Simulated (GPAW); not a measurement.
# CaSe (I4/mmm) in GPAW: relaxation of the atoms with PBE

Aim: the relaxation of the atoms of CaSe with PBE.

All numbers are computed with GPAW 26.7.0; they aren't measurements. Logs are shortened: lines on timing, memory, paths and dates and some standing lists are left out, and cuts for length are marked. The log counts tension as positive stress, the text compression.

## (1) The cell of the first run

The structure is tetragonal, space group I4/mmm (No. 139). The conventional cell has a = 4.180 Å, b = 4.180 Å, c = 5.971 Å, α = 90.00°, β = 90.00°, γ = 90.00°. Around Se (site symmetry 4/mmm) lie 6 Ca at 2.96 to 2.99 Å. Ca (site symmetry 4/mmm) is surrounded by 6 Se at 2.96 to 2.99 Å.

## (2) Relaxation of the atoms, PBE (strain = 0.01)

run.py reads:

```python
from ase.io import read, write
from ase.optimize import BFGS
from gpaw import GPAW, PW

atoms = read('POSCAR')

calc = GPAW(mode=PW(600),
            xc='PBE',
            kpts={'size': (8, 8, 8), 'gamma': True},
            occupations={'name': 'fermi-dirac', 'width': 0.05},
            nbands=16,
            convergence={'density': 1e-05, 'forces': 0.0001},
            maxiter=150,
            txt='gpaw.txt')
atoms.calc = calc
opt = BFGS(atoms, trajectory='relax.traj', logfile='-')
done = opt.run(fmax=0.02, steps=60)
calc.write('gs.gpw')
write('result.traj', atoms)
print('Converged:', done)
print('Cell:', atoms.cell.cellpar().round(4))
print('Volume:', round(atoms.get_volume(), 4))
print(atoms.get_scaled_positions().round(5))
```

POSCAR reads:

```
CaSe
1.0
    0.0000000000      2.9560000000      2.9560000000
    2.9855600000      0.0000000000      2.9560000000
    2.9855600000      2.9560000000      0.0000000000
Se Ca
1 1
Direct
    0.5000000000      0.5000000000      0.5000000000
    0.0000000000      0.0000000000      0.0000000000
```

Potentials or basis: GPAW PAW data sets (gpaw-data 1.2.1), pw.

Started as:

```bash
$ OMP_NUM_THREADS=1 python run.py
```

gpaw.txt:

```text
__  _  _
 | _ |_)|_||  |
 |__||  | ||/\| - 26.7.0

Input parameters:
  mode=PW(ecut=600.0),
  convergence={'density': 1e-05, 'forces': 0.0001},
  kpts=MonkhorstPack(size=(8, 8, 8), gamma=True),
  maxiter=150,
  nbands=16,
  occupations=Occupations(name='fermi-dirac', width=0.05),
  xc=XC(name='PBE')

Diagonalizing LCAO Hamiltonian
Converting LCAO to pw mode

                Se

       Ca

Atoms  # Å, Bohr magnetons
|   | symbol |        x |        y |        z |    initial magnetic moments |
|---|--------|----------|----------|----------|-----------------------------|
| 0 |     Se | 2.985560 | 2.956000 | 2.956000 | ( 0.0000,  0.0000,  0.0000) |
| 1 |     Ca | 0.000000 | 0.000000 | 0.000000 | ( 0.0000,  0.0000,  0.0000) |

Unit cell  # Å
| periodic |        x |        y |        z |  lengths |    angles |
|----------|----------|----------|----------|----------|-----------|
|      yes | 0.000000 | 2.956000 | 2.956000 | 4.180415 | 59.670307 |
|      yes | 2.985560 | 0.000000 | 2.956000 | 4.201369 | 60.164846 |
|      yes | 2.985560 | 2.956000 | 0.000000 | 4.201369 | 60.164846 |

Number of symmetries: 16
Symmetry operations  # r_c * U_cc + t_c -> r_c
|    | kind |            matrix            |
|----|------|------------------------------|
|  0 |  σ   |  1, 0, 0,  1, 0,-1,  1,-1, 0 |
|  1 |  C2  |  1, 0, 0,  1,-1, 0,  1, 0,-1 |
|  2 |  E   |  1, 0, 0,  0, 1, 0,  0, 0, 1 |
|  3 |  σ   |  1, 0, 0,  0, 0, 1,  0, 1, 0 |
|  4 |  C2  |  0, 1,-1,  1, 0,-1,  0, 0,-1 |
|  5 |  σ   |  0, 1,-1,  0, 1, 0, -1, 1, 0 |
|  6 |  S4  |  0, 1,-1,  0, 0,-1,  1, 0,-1 |
|  7 |  C4  |  0, 1,-1, -1, 1, 0,  0, 1, 0 |
|  8 |  S4  |  0,-1, 1,  1,-1, 0,  0,-1, 0 |
|  9 |  C4  |  0,-1, 1,  0, 0, 1, -1, 0, 1 |
| 10 |  C2  |  0,-1, 1,  0,-1, 0,  1,-1, 0 |
| 11 |  σ   |  0,-1, 1, -1, 0, 1,  0, 0, 1 |
| 12 |  C2  | -1, 0, 0,  0, 0,-1,  0,-1, 0 |
| 13 |  i   | -1, 0, 0,  0,-1, 0,  0, 0,-1 |
| 14 |  σ   | -1, 0, 0, -1, 1, 0, -1, 0, 1 |
| 15 |  C2  | -1, 0, 0, -1, 0, 1, -1, 1, 0 |

BZ-sampling:
  Number of BZ points: 512
  Number of IBZ points: 59

  Monkhorst-Pack size: [8, 8, 8]
  Monkhorst-Pack shift: [0.0625, 0.0625, 0.0625]

K-points  # in reciprocal-cell coordinates
|     |                                coordinates |     weight |
|-----|--------------------------------------------|------------|
|   0 | (  0.00000000,   0.00000000,   0.00000000) | 0.00195312 |
|   1 | (  0.00000000,   0.12500000,   0.12500000) | 0.00390625 |
|   2 | (  0.00000000,   0.25000000,   0.25000000) | 0.00390625 |
|   3 | (  0.00000000,   0.37500000,   0.37500000) | 0.00390625 |
|   4 | (  0.00000000,   0.50000000,   0.50000000) | 0.00195312 |
|   5 | (  0.12500000,   0.12500000,   0.00000000) | 0.00781250 |
|   6 | (  0.12500000,   0.12500000,   0.12500000) | 0.01562500 |
|   7 | (  0.12500000,   0.25000000,   0.12500000) | 0.01562500 |
|   8 | (  0.12500000,   0.25000000,   0.25000000) | 0.01562500 |
|   9 | (  0.12500000,   0.37500000,   0.25000000) | 0.01562500 |
| ... |                                            |            |
|  58 | (  0.50000000,   0.50000000,   0.50000000) | 0.00781250 |

Plane wave coefficients: 1791
Cutoff: 600.0 eV

Spin-components: 1 (collinear spins)
Bands:           16
Projectors:      10
Spin-degeneracy: 2
Datatype:        complex128

Parallelization:
  kpt:    1
  domain: 1
  band:   1

Density:
  Valence electrons: 16.0
  Components: 1
  Grid points: [24 24 24]
  Charge: 0.0  # |e|

Potential:
  Grid points: [24 24 24]

species:
  Se:
    name:    Selenium
    Z:       34.0
    valence: 6
    core:    28
    charge:  0.0  # [|e|]
    compensation charges:
      type: gauss
      rc: 0.27  # [Å]
      lmax: 2
    cutoffs:
      filter: 1.77  # [Å]
      core: 2.67  # [Å]
    projectors
    | kind |    occ | energy [eV] | rcut [Å] |
    |------|--------|-------------|----------|
    |   4s |  2.000 |     -17.277 |    0.847 |
    |   4p |  4.000 |      -6.512 |    1.005 |
    |    s |        |       9.935 |    0.847 |
    |    p |        |      20.699 |    1.005 |
    |    d |        |       0.000 |    0.847 |

    Using partial waves for Se as LCAO basis

  Ca:
    name:    Calcium
    Z:       20.0
    valence: 10
    core:    10
    charge:  0.0  # [|e|]
    compensation charges:
      type: gauss
      rc: 0.37  # [Å]
      lmax: 2
    cutoffs:
      filter: 2.10  # [Å]
      core: 1.17  # [Å]
    projectors
    | kind |    occ | energy [eV] | rcut [Å] |
    |------|--------|-------------|----------|
    |   3s |  2.000 |     -47.086 |    1.175 |
    |   4s |  2.000 |      -3.766 |    1.175 |
    |   3p |  6.000 |     -28.008 |    1.154 |
    |    p |        |      -0.797 |    1.154 |
    |    d |        |       0.000 |    0.937 |

    Using partial waves for Ca as LCAO basis

Reference energy: -84614.401363  # eV

eigensolver:
  PPCG
  Converge bands: occupied
  niter=2

density mixing:
  MSR1-Mixer
  Pratt-step length: 0.05
  Maximum mixing coefficient: 0.75
  Old densities: 10
  SVD Regularization: 0.005
  Good broyden scale: 1.0
  Trust region scale: 1.0
  Backstep threshold: 4.0
  History deletion threshold: 6.0
  Fourier metric: weight=20.0, sigma=0.015

occupation numbers:
  Fermi-Dirac:
    width: 0.0500  # eV

poisson solver:
  ecut: 4800.0  # eV

xc functional:
  name: PBE with 2 nearest neighbor stencil

convergence criteria:
- Maximum integral of absolute [dens]ity change: 1e-05 electrons / valence electron
- Maximum change in the atomic [forces] across last 2 cycles: 0.0001 eV/Ang OR
Maximum error relative to the maximum force is below inf
- Maximum [total energy] change in last 3 cyles: 0.0005 eV / valence electron
- Maximum integral of absolute [eigenst]ate change: 4e-08 eV^2 / valence electron
maximum number of iterations: 150

SCF iterations
|iter     | |      energy | eigst |  dens |force |
|---------|-|-------------|-------|-------|------|
|iter:   1| |   -9.556729 | +0.16 |       |      |
|iter:   2| |   -9.598505 | -1.50 | -1.20 |      |
|iter:   3| |   -9.569942 | -2.42 | -1.24 |      |
|iter:   4| |   -9.572614 | -3.37 | -1.57 |      |
|iter:   5| |   -9.569958c| -3.39 | -1.83 |      |
|iter:   6| |   -9.569937c| -5.05 | -2.66 |      |
|iter:   7| |   -9.569943c| -5.92 | -3.07 |      |
|iter:   8| |   -9.569944c| -7.15 | -3.98 |      |
|iter:   9| |   -9.569944c| -8.32c| -4.48 |      |
|iter:  10| |   -9.569944c| -8.81c| -5.39c|      |
|iter:  11| |   -9.569944c| -9.62c| -6.29c|-22.53c|

Converged in 11 steps
Energy contributions relative to reference atoms: (reference = -84614.401363)

Energy contributions:
  Kinetic:          12.757292
  Coulomb:         -10.436159
  Zero:             -0.566921
  External:          0.000000
  Xc:              -11.324156
  Entropy:          -0.000000
  Spinorbit:         0.000000
  ----------------------------
  Free energy:      -9.569944
  Extrapolated:     -9.569944

dipole moment: (-19.711977, -19.516809, -19.516809)  # |e|*Ang

Fermi level: 5.521
Eigenvalues  # (at kpt = [0.000, 0.000, 0.000])
| band index |      eig [eV] | occ [0-2] |
|------------|---------------|-----------|
|          0 |       -35.366 |     2.000 |
|          1 |       -16.385 |     2.000 |
|          2 |       -16.382 |     2.000 |
|          3 |       -16.382 |     2.000 |
|          4 |        -7.344 |     2.000 |
|          5 |         4.408 |     2.000 |
[... 8 lines left out ...]
|         14 |        14.113 |     0.000 |
|         15 |        16.629 |     0.000 |

Gap: 2.066 eV
Transition (v -> c):
  (s=0, k=0, n=7, [0.00, 0.00, 0.00]) -> (s=0, k=54, n=8, [0.50, 0.50, 0.00])
Direct/indirect transitions are different
Direct gap: 2.975 eV
Transition at: (s=0, k=4, n=7, [0.00, 0.50, 0.50])

Forces  # eV/Ang
|       x |       y |        z |
|---------|---------|----------|
| 0.00000 | 0.00000 |  0.00000 |  # Se   0
| 0.00000 | 0.00000 | -0.00000 |  # Ca   1

# Writing to gs.gpw (mode='')
```

stdout:

```text
Step          Energy          fmax
BFGS:    0       -9.569944        0.000000
Converged: True
Cell: [ 4.1804  4.2014  4.2014 59.6703 60.1648 60.1648]
Volume: 52.1753
[[0.5 0.5 0.5]
 [0.  0.  0. ]]
```

It took 27 s on 1 thread of Arm Neoverse V2, shared host; peak memory 0.18 GiB.

What came out:

```yaml
Free_energy: -9.5699 eV
Band_gap_on_the_k_mesh: 2.07 eV, indirect (least direct gap 2.98 eV)
```

Final structure:
```
Se Ca
1.0
     0.00000    2.95600    2.95600
     2.98556    0.00000    2.95600
     2.98556    2.95600    0.00000
Se Ca
1 1
Direct
  0.50000 0.50000 0.50000
  0.00000 0.00000 0.00000
```

Caveat: the density grid can change from cell to cell, which puts small steps into energies and stress; the relaxation stopped at its first step, so nothing moved; the real-space grid changes only in steps as the cell moves. A k mesh can miss the band edges.
